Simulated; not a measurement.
# Settings compared: CrF₃

Run with:

```bash
dft run input.yaml --threads 1 --pin off --max-ram 2560MiB --backend cpu --events-out ev --progress --plain --runs-dir out
```

input.yaml:

```yaml
crystal:
  lattice:
    - [2.3728882, 1.36998856, 4.43142617]
    - [-2.3728882, 1.36998856, 4.43142617]
    - [0.0, -2.73997711, 4.43142617]
  atoms:
    - { symbol: Cr, position: [0.0, 0.0, 0.0], spin: 2.4 }
    - { symbol: Cr, position: [0.5, 0.5, 0.5], spin: -2.4 }
    - { symbol: F, position: [0.9014, 0.5986, 0.25] }
    - { symbol: F, position: [0.25, 0.9014, 0.5986] }
    - { symbol: F, position: [0.5986, 0.25, 0.9014] }
    - { symbol: F, position: [0.0986, 0.4014, 0.75] }
    - { symbol: F, position: [0.75, 0.0986, 0.4014] }
    - { symbol: F, position: [0.4014, 0.75, 0.0986] }
kpoints:
  mp_grid: { grid: [5, 5, 5], shift: [0, 0, 0] }
magnetization:
  spin_polarized: true
scf:
  occupations: { method: methfessel_paxton, width: 0.1485 }
hamiltonian:
  pseudopotentials: { kind: paw }
  xc: r2scan
basis:
  ecutwfc: 500
output:
  forces: true
  stress: true
  eigenvalues: true
relax:
  max_steps: 40
  cell: {}
```

Origin of the cell: a database entry, scaled a little.

Output of this run (shortened):

```
SCF iter   1: F=—  HF=-11631.675062 eV  Δρ=8.46e-2  dr2=1.30e1  dr2_τ=1.08e-1  dr2_m=2.08e0  M=-0.000 μB ∫|m|=5.603 μB
SCF iter   2: F=—  HF=-11629.892908 eV  Δρ=4.51e-2  dr2=1.50e0  dr2_τ=8.50e-2  dr2_m=1.12e0  M=0.000 μB ∫|m|=5.702 μB  defer=176  κ⁻¹=1.0e0(r=1)
SCF iter   3: F=—  HF=-11630.353483 eV  Δρ=2.74e-2  dr2=3.21e-1  dr2_τ=2.63e-2  dr2_m=4.43e-1  M=0.000 μB ∫|m|=5.780 μB  defer=170  κ⁻¹=2.0e-2(r=2)
SCF iter   4: F=—  HF=-11631.197791 eV  Δρ=9.07e-3  dr2=1.03e-1  dr2_τ=2.60e-3  dr2_m=3.19e-2  M=0.000 μB ∫|m|=5.867 μB  defer=170  κ⁻¹=4.6e-3(r=3)
SCF iter   5: F=—  HF=-11631.326305 eV  Δρ=4.01e-3  dr2=2.76e-2  dr2_τ=7.22e-4  dr2_m=2.60e-3  M=0.000 μB ∫|m|=5.902 μB  defer=168
[… 4 lines left out …]
SCF iter  10: F=—  HF=-11631.325077 eV  S|Δr|=    0.00e0  Δρ=1.25e-4  dr2=3.98e-5  dr2_τ=1.06e-6  dr2_m=1.87e-6  M=0.000 μB ∫|m|=5.905 μB  defer=168  κ⁻¹=1.0e0(r=1)
SCF iter  11: F=—  HF=-11631.325100 eV  S|Δr|=    0.00e0  Δρ=5.51e-5  dr2=1.16e-5  dr2_τ=1.77e-7  dr2_m=3.30e-7  M=0.000 μB ∫|m|=5.905 μB  defer=168  κ⁻¹=3.6e-2(r=2)
SCF iter  12: F=—  HF=-11631.325108 eV  S|Δr|=    0.00e0  Δρ=1.96e-5  dr2=6.20e-7  dr2_τ=2.26e-8  dr2_m=7.51e-8  M=0.000 μB ∫|m|=5.905 μB  defer=168  κ⁻¹=2.9e-3(r=3)
SCF iter  13: F=—  HF=-11631.325109 eV  S|Δr|=    0.00e0  Δρ=1.54e-5  dr2=2.71e-7  dr2_τ=1.49e-8  dr2_m=4.61e-8  M=0.000 μB ∫|m|=5.905 μB  defer=168  κ⁻¹=1.6e-3(r=4)
SCF iter  14: F=-11631.325109 eV  HF=-11631.325109 eV  S|Δr|=    0.00e0  Δρ=3.00e-6  dr2=1.38e-8  dr2_τ=4.67e-10  dr2_m=1.56e-9  M=0.000 μB ∫|m|=5.905 μB
relax step   1: F+E_penalty+E_count = -11631.325109 eV  Δ(F+E_penalty+E_count) = +0.000e0 eV  max|allowed force component| = 8.408e-2 eV/Å  Δτ_max = 0.0000 Å  P = +2.767 GPa  Ω = 86.435 Å³  ( […]
relax step   2: F+E_penalty+E_count = -11631.375805 eV  Δ(F+E_penalty+E_count) = -5.070e-2 eV  max|allowed force component| = 6.882e-2 eV/Å  Δτ_max = 0.0451 Å  P = +0.802 GPa  Ω = 89.458 Å³ […]
relax step   3: F+E_penalty+E_count = -11631.396010 eV  Δ(F+E_penalty+E_count) = -2.020e-2 eV  max|allowed force component| = 3.823e-2 eV/Å  Δτ_max = 0.0494 Å  P = -0.105 GPa  Ω = 92.214 Å³ […]
relax step   4: F+E_penalty+E_count = -11631.398751 eV  Δ(F+E_penalty+E_count) = -2.741e-3 eV  max|allowed force component| = 1.124e-2 eV/Å  Δτ_max = 0.0261 Å  P = -0.056 GPa  Ω = 93.354 Å³ […]
relax step   5: F+E_penalty+E_count = -11631.398696 eV  Δ(F+E_penalty+E_count) = +5.544e-5 eV  max|allowed force component| = 7.365e-4 eV/Å  Δτ_max = 0.0085 Å  P = +0.010 GPa  Ω = 93.688 Å³ […]
relax step   6: F+E_penalty+E_count = -11631.404853 eV  Δ(F+E_penalty+E_count) = -6.158e-3 eV  max|allowed force component| = 8.245e-4 eV/Å  Δτ_max = 0.0000 Å  P = -0.055 GPa  Ω = 93.688 Å³  stress off target by 6.30e-2 GPa […]
relax step   7: F+E_penalty+E_count = -11631.405042 eV  Δ(F+E_penalty+E_count) = -1.890e-4 eV  max|allowed force component| = 1.042e-3 eV/Å  Δτ_max = 0.0023 Å  P = +0.019 GPa  Ω = 93.539 Å³ […]
relax step   8: F+E_penalty+E_count = -11631.404889 eV  Δ(F+E_penalty+E_count) = +1.528e-4 eV  max|allowed force component| = 1.051e-3 eV/Å  Δτ_max = 0.0000 Å  P = +0.020 GPa  Ω = 93.539 Å³  stress off target by 2.38e-2 GPa […]
SCF 8 converged in 6 iterations: F = -11631.404890 eV  dr2 = 1.85e-11
basis re-selected at this cell: Δ(F+E_penalty+E_count) = +1.528e-4 eV, ΔP = +0.001 GPa vs the last step (what re-selecting the basis moved, of the pressure what is left beyond the Pulay corre […]
SCF converged after 6 iterations
Stability not checked: this state was not tested for a lower state beside it, because cold or Methfessel-Paxton smearing, or corrected tetrahedra, fill the levels in a way that the test cannot read (fill_not_monotonic; […]
Magnetization: 0.0000 μB (35.0000 up, 35.0000 down)
Absolute magnetization: 5.9041 μB (∫|ρ↑−ρ↓|, with the PAW one-centre terms)
Spin contamination: 2.9738 ħ² per cell (⟨S²⟩ above its minimum at these occupations)
Per-site moments (μB) at R_I (Å): [(2.374408, 0.786691), (-2.374408, 0.786691), (-5.099e-11, 0.786691), (-5.099e-11, 0.786691), (-5.099e-11, 0.786691), (-5.099e-11, 0.786691), (-5.099e-11, 0.786691), (-5.099e-11, 0.786691)]
Free energy (F): -11631.404890 eV
Harris-Foulkes:  -11631.404890 eV  (|F-HF|=6.55e-11)
Internal energy: -11631.404890 eV  (E = F + TS)
E sigma→0 (E₀):  -11631.404890 eV
Fermi energy:    5.888049 eV
--- Per-component energies (eV) ---
  E_band       = -953.416092
  E_kinetic    = 1922.557793
  E_local      = -7564.178260  (includes V_loc(G=0)·N_el)
  E_nonlocal   = 598.301027
  E_hartree    = 3004.618262
  E_xc         = -745.713362
  E_vxc        = -1088.301962  (∫ρ·V_xc dr)
  E_paw        = -3624.090973  (= ΣΔE_a)
  E_vpaw       = -906.096890  (= ΣTr[D̂ρ^β])
  E_aug_tail   = 0.006685  (compensation charges beyond the density's cutoff)
  E_vtau       = 75.059144  (kinetic-family band-sum trace: ∫τ·v_τ [+ j·A + Jᵃ·Aᵃ] dr)
  E_ewald      = -5222.173059
  E_core_change = -0.733004  (= ΣΔE_core)
  E_smearing   = 0.000000  (= −TS)
  Σ components = -11631.404890   (vs F -11631.404890, Δ=0.00e0)
--- Forces (eV/Å), atoms counted from 1 ---
  atom   1  Cr     0.000000     0.000000     0.000000
  atom   2  Cr    -0.000000     0.000000     0.000000
  atom   3  F      0.001051    -0.000000     0.000000
  atom   4  F     -0.000525     0.000910     0.000000
  atom   5  F     -0.000525    -0.000910     0.000000
  atom   6  F     -0.001051     0.000000    -0.000000
  atom   7  F      0.000525    -0.000910    -0.000000
  atom   8  F      0.000525     0.000910    -0.000000
  max |Σ_I F_I| component: 6.51e-19 eV/Å
--- Stress (GPa, compression-positive) ---
        0.023781       0.000000      -0.000000
       -0.000000       0.023781      -0.000000
       -0.000000      -0.000000       0.012911
  P = ⅓ Tr σ = 0.0202 GPa (0.202 kbar)
--- Relaxed structure (6 steps of the walk, 6 accepted, 2 SCFs on fresh bases) ---
  F+E_penalty+E_count = -11631.404889 eV   max|allowed force component| = 1.051e-3 eV/Å   (the final SCF, on the basis selected at the relaxed cell)
  cell:  # Å, volume = 93.5387 Å³
    - [2.472145, 1.427294, 4.418274]
    - [-2.472145, 1.427294, 4.418274]
    - [-1.652e-18, -2.854587, 4.418274]
  atoms:
    - { symbol: Cr, position: [-1.286e-19, 3.396e-19, -2.110e-19] }
    - { symbol: Cr, position: [0.500000, 0.500000, 0.5] }
    - { symbol: F, position: [0.874661, 0.625339, 0.250000] }
    - { symbol: F, position: [0.250000, 0.874661, 0.625339] }
    - { symbol: F, position: [0.625339, 0.250000, 0.874661] }
    - { symbol: F, position: [0.125339, 0.374661, 0.750000] }
    - { symbol: F, position: [0.750000, 0.125339, 0.374661] }
    - { symbol: F, position: [0.374661, 0.750000, 0.125339] }
```

The same input was run again with these changes:

1. `scf.lower_state_search` default → "off"; `scf.mixing.preconditioner` default → kerker
2. `basis.ecutwfc` 500 → "33.1 Ry"
3. `hamiltonian.xc` r2scan → pbesol; `magnetization` { spin_polarized: true } → { spin_polarized: true } (starts: random); `relax.f_tol` default → 0.1; `relax.max_displacement` default → 0.3; typed moments: Cr1 0.5, Cr2 4, F3 -1, F4 -0.5, F5 2, F6 -2, F7 -0.5, F8 2
4. `kpoints.mp_grid.kspacing` default → 0.3; `scf.max_iter` default → 60

| run | end | SCF iterations | volume (Å³/atom) | max force component (eV/Å) | moment (μB) | ΔE(σ→0) (meV/atom) |
| --- | --- | --- | --- | --- | --- | --- |
| base | converged | 72 | 11.69 | 0.001 | 0.00 | 0 |
| 1 | converged | 78 | 11.69 | 0.001 | 0.00 | 0.00 |
| 2 | converged | 71 | 11.68 | 0.003 | 0.00 | 1.34 |
| 3 | converged | 52 | 11.55 | 0.000 | 6.00 | – |
| 4 | input refused | 0 | – | – | – | – |

Energies are compared only where functional, datasets, charge and starting cell are the same.

Caveats of the base run: one start, so the magnetic state may not be the lowest; the relaxation held the start's symmetry, so the end may be a saddle point.

Run 2: the cutoff lies below the datasets' advice.
Run 3: typed moments were cut to what the open shells hold.

The base run ran for 3.1 min on 1 thread of Intel(R) Xeon(R) Platinum 8375C CPU @ 2.90GHz (Ice Lake), on a shared host, peak memory 0.85 GiB, from the program's own first density.
